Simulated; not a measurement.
Wanted: the native input for a run.

```
Task                : single point
Functional          : PBE
Potentials or basis : built-in PAW
Cutoff              : 420 eV (not typed: the program's choice for these potentials)
k mesh              : 7 × 7 × 7
Occupations         : fermi-dirac, width 0.05 eV
Spin                : no spin polarisation
```

MgCdTe2:

```
CELL_PARAMETERS angstrom
2.30559 1.33114 7.50661
-2.30559 1.33114 7.50661
0.00000 -2.66227 7.50661
ATOMIC_POSITIONS crystal
Te 0.62370 0.62370 0.62370
Te 0.12661 0.12661 0.12661
Cd 0.00051 0.00051 0.00051
Mg 0.49918 0.49918 0.49918
```

The cell comes from a database or a generator and needn't be the stable form of this composition.

These files were run (other wordings do the same):

input.yaml

```yaml
crystal:
  lattice:
    - [2.3055946657, 1.3311357009, 7.5066054344]
    - [-2.3055946657, 1.3311357009, 7.5066054344]
    - [0.0, -2.6622714018, 7.5066054344]
  atoms:
    - { symbol: Te, position: [0.62370374, 0.62370374, 0.62370374] }
    - { symbol: Te, position: [0.12660898, 0.12660898, 0.12660898] }
    - { symbol: Cd, position: [0.00050581, 0.00050581, 0.00050581] }
    - { symbol: Mg, position: [0.49918047, 0.49918047, 0.49918047] }
hamiltonian:
  xc: pbe
  pseudopotentials: { kind: paw }
kpoints:
  mp_grid: { grid: [7, 7, 7] }
scf:
  occupations: { method: fermi_dirac, width: 0.05 }
output:
  forces: true
  stress: true
  eigenvalues: true
```

Potentials or basis: built-in PAW.

The run is started by

```console
$ dft run input.yaml --threads 2 --pin off --max-ram 5120MiB --backend cpu --events-out ev --progress --plain --runs-dir out
```

Results of the run:

* Pressure: 0.8 GPa
* Largest force: 0.039 eV/Å
* Band gap on the k mesh: 1.31 eV, direct

Caveat: odd divisions of the mesh miss points on the zone boundary, where band edges often lie, so the gap on the mesh can be too wide; spin-orbit coupling is left out, which moves the levels of the heavy elements.

It took 7.8 s on 2 threads of AMD EPYC 7B13 (Zen 3) (shared host), peak memory 0.54 GiB.
